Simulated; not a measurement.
InTe: relaxation of cell and atoms with RPBE

InTe:

```
Te In
1.0
     0.00000    3.08000    3.08000
     3.08000    0.00000    3.08000
     3.08000    3.08000    0.00000
Te In
1 1
Direct
  0.50000 0.50000 0.50000
  0.00000 0.00000 0.00000
```

| Property | Result |
| --- | --- |
| Program | unnamed code |
| Task | relaxation of cell and atoms |
| Functional | RPBE |
| Potentials or basis | built-in PAW |
| Cutoff | 420 eV (not typed: the program's choice for these potentials) |
| k mesh | 8 × 8 × 8 |
| Occupations | fermi-dirac, width 0.05 eV |
| Spin | no spin polarisation |

```
Relaxed volume                         : 32.47 Å³/atom
Relaxed cell                           : a = 4.512 Å, b = 4.512 Å, c = 4.512 Å, α = 60.00°, β = 60.00°, γ = 60.00°
Space group after relaxing (to 0.05 Å) : Fm-3m (No. 225)
Energy gained by relaxing              : 42.5 meV/atom
Ionic steps                            : 5
Pressure after relaxing                : 0.0 GPa
```

Step by step:
```tsv
step	energy change (eV)	largest force (eV/Å)	volume (Å³)
1	0.0000	0.0000	58.44
2	-0.0792	0.0000	66.56
3	-0.0834	0.0000	65.24
4	-0.0836	0.0000	64.94
5	-0.0850	0.0000	64.94
```

Final structure:
```
Te In
1.0
     0.00000    3.19033    3.19033
     3.19033    0.00000    3.19033
     3.19033    3.19033    0.00000
Te In
1 1
Cartesian
  3.1903 3.1903 3.1903
  0.0000 0.0000 0.0000
```

Run time: 5.1 s on 2 threads of Arm Neoverse V1, on a shared host, peak memory 0.36 GiB.

Caveat: the plane-wave basis is chosen anew once the cell has moved, so the energies of steps on either side of that aren't comparable; the volume moved by +11 % from the deposited cell, more than functionals usually miss; the PAW data sets come from PBE, with cores solved anew for the run's functional, which leaves a small shift of forces and pressure. Spin-orbit coupling is left out, which matters for the levels of Te.
